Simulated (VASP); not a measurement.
Set up this calculation in VASP 6.6.1, as the native input.

```yaml
Task: single point
Functional: PBE
Potentials_or_basis: VASP PAW PBE potentials, release 64 (Ge_d, Al, Mg)
Cutoff: 520 eV
k_mesh: 8 × 8 × 4
Occupations: fermi-dirac, width 0.05 eV
Spin: no spin polarisation
Further_INCAR_settings: ALGO = Normal; EDIFF = 1e-07; NBANDS = 26
```

The structure of MgAl2Ge2 lies in POSCAR:

```
MgAl2Ge2
1.0
    4.0935563023      0.0000000000      0.0000000000
   -2.0467781512      3.5451237496      0.0000000000
    0.0000000000      0.0000000000      6.7541186000
Ge Al Mg
2 2 1
Direct
    0.3333333333      0.6666666667      0.2430492200
    0.6666666667      0.3333333333      0.7569507800
    0.3333333333      0.6666666667      0.6324122400
    0.6666666667      0.3333333333      0.3675877600
    0.0000000000      0.0000000000      0.0000000000
```

The cell comes from a database or a generator and needn't be the stable form of this composition.

One way to write it, as run:

INCAR

```
SYSTEM = MgAl2Ge2
PREC = Accurate ; ENCUT = 520
EDIFF = 1E-7 ; ISMEAR = -1
SIGMA = 0.05 ; LREAL = .FALSE.
LASPH = .TRUE. ; NELM = 60
ALGO = Normal ; ISIF = 2
LWAVE = .FALSE. ; LCHARG = .TRUE.
GGA = PE ; LELF = .TRUE.
LVHAR = .TRUE. ; NBANDS = 26
```

KPOINTS

```
Automatic mesh
0
G
  8 8 4
  0 0 0
```

Potentials or basis: VASP PAW PBE potentials, release 64 (Ge_d, Al, Mg).

Command:

```sh
$ cat potpaw_PBE.64/Ge_d/POTCAR potpaw_PBE.64/Al/POTCAR potpaw_PBE.64/Mg/POTCAR > POTCAR
$ mpirun -np 1 vasp_std > vasp.out
```

Results of the run:

The pressure is 2.0 GPa. The largest force is 0.297 eV/Å and the band gap on the k mesh is none (metal or under the smearing width).

It took 56 s on 1 thread of Intel(R) Xeon(R) 6975P-C (Granite Rapids), on a shared host, peak memory 0.25 GiB.
